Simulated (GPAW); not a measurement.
Wanted: an ASE script for a GPAW 26.7.0 run.

```
Task                : single point
Functional          : PBE
Potentials or basis : GPAW PAW data sets (gpaw-data 1.2.1)
Cutoff              : 600 eV
Basis               : pw
k mesh              : 9 × 9 × 8
Occupations         : fermi-dirac, width 0.05 eV
Spin                : no spin polarisation
Maxiter             : 150
```

The system is HfS.

```
Hf S
1.0
     3.38520    0.00000    0.00000
    -1.69260    2.93167    0.00000
     0.00000    0.00000    3.42924
Hf S
1 1
Direct
  0.00000 0.00000 0.00000
  0.66667 0.33333 0.50000
```

The cell comes from a database or a generator and needn't be the stable form of this composition.

The input as run:

run.py

```python
from ase import Atoms
from ase.dft.bandgap import bandgap
from ase.io import write
from ase.units import Bohr, GPa
from gpaw import GPAW, PW
from gpaw.elf import elf_from_dft_calculation

atoms = Atoms(['Hf', 'S'],
              cell=[[3.3851959966, 0.0, 0.0],
                    [-1.6925979983, 2.9316657298, 0.0],
                    [0.0, 0.0, 3.42923596]],
              scaled_positions=[[0.0, 0.0, 0.0],
                                [0.6666666667, 0.3333333333, 0.5]],
              pbc=True)

calc = GPAW(mode=PW(600),
            xc='PBE',
            kpts={'size': (9, 9, 8), 'gamma': True},
            occupations={'name': 'fermi-dirac', 'width': 0.05},
            nbands=19,
            convergence={'density': 1e-05, 'energy': 1e-05},
            maxiter=150,
            txt='gpaw.txt')
atoms.calc = calc
energy = atoms.get_potential_energy()
forces = atoms.get_forces()
stress = atoms.get_stress()
calc.write('gs.gpw')
write('result.traj', atoms)
print(f'Energy: {energy:.6f} eV')
print('Forces (eV/A):')
print(forces.round(4))
print('Stress (GPa):', (stress / GPa).round(3))
print('Fermi level:', round(calc.get_fermi_level(), 4), 'eV')
print(f'Gap: {bandgap(calc)[0]:.4f} eV, direct: {bandgap(calc, direct=True)[0]:.4f} eV')

# fields on the real-space grid
write('density.cube', atoms, data=calc.get_pseudo_density() * Bohr**3)
write('potential.cube', atoms, data=calc.get_electrostatic_potential())
write('elf.cube', atoms, data=elf_from_dft_calculation(calc).data)
```

Potentials or basis: GPAW PAW data sets (gpaw-data 1.2.1), pw.

Run with:

```bash
$ OMP_NUM_THREADS=1 python run.py
```

Results of the run:

```yaml
Pressure: 2.6 GPa
Band_gap_on_the_k_mesh: none (metal or under the smearing width)
```

Wall time 15 s on 1 thread of Arm Neoverse V2, with other jobs on the host, peak memory 0.16 GiB.
